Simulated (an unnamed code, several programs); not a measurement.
TeO2 (started from an entry of an open crystallographic database), relaxed with PBE in the unnamed code (plane waves, PAW): it is tetragonal, P4_12_12 (No. 92); conventional cell a = 4.996 Å, c = 7.656 Å, 15.92 Å³ an atom. Around Te lie 4 O at 1.91–2.17 Å; around O lie 2 Te at 1.91–2.17 Å. The cell was then scaled with its shape and fractional coordinates held, which makes it stiffer than a relaxed compression. The values are computed, spin-unpolarised, and not measurements.

```tsv
V (Å³/atom)	E (meV/atom)
14.968	25.13
15.923	0.00
16.401	5.26
16.879	20.12
```

Question: Pass a cubic E = c₀ + c₁u + c₂u² + c₃u³, with u = V − 16.043 Å³, through these points.

Answer: c₀ = 0.32, c₁ = +5.593, c₂ = 23.837, c₃ = -2.6343 (meV and Å³).

Question: Where is the minimum, and what bulk modulus follows?

Answer: dE/du = 0 at u = -0.115, so V₀ = 15.93 Å³. B = V₀ d²E/dV² = 15.93 × (2c₂ + 6c₃u) = 15.93 × 49.494 = 788 meV/Å³, and 1 meV/Å³ is 0.16022 GPa: 126 GPa. A third-order Birch-Murnaghan fit to all five points gives 15.93 Å³ and 125 GPa.

Question: Predict the energy and the pressure at the withheld volume, 15.446 Å³.

Answer: With u = -0.597: E ≈ 6.04 meV and P = −dE/dV ≈ +4.12 GPa. The run gives 5.95 meV and, from its stress, +4.09 GPa.

Run times: 5 of the runs behind this (PBE single point; inputs of 12 atoms) took 9.4 to 9.7 s of wall time each (median 9.4 s), on 2 threads of Arm Neoverse V1. Launch command: `dft run input.yaml --threads 2 --pin off --max-ram 3686MiB --backend cpu --events-out ev --progress --plain --runs-dir out`. The hosts were shared with other jobs. The unnamed code was a development build.
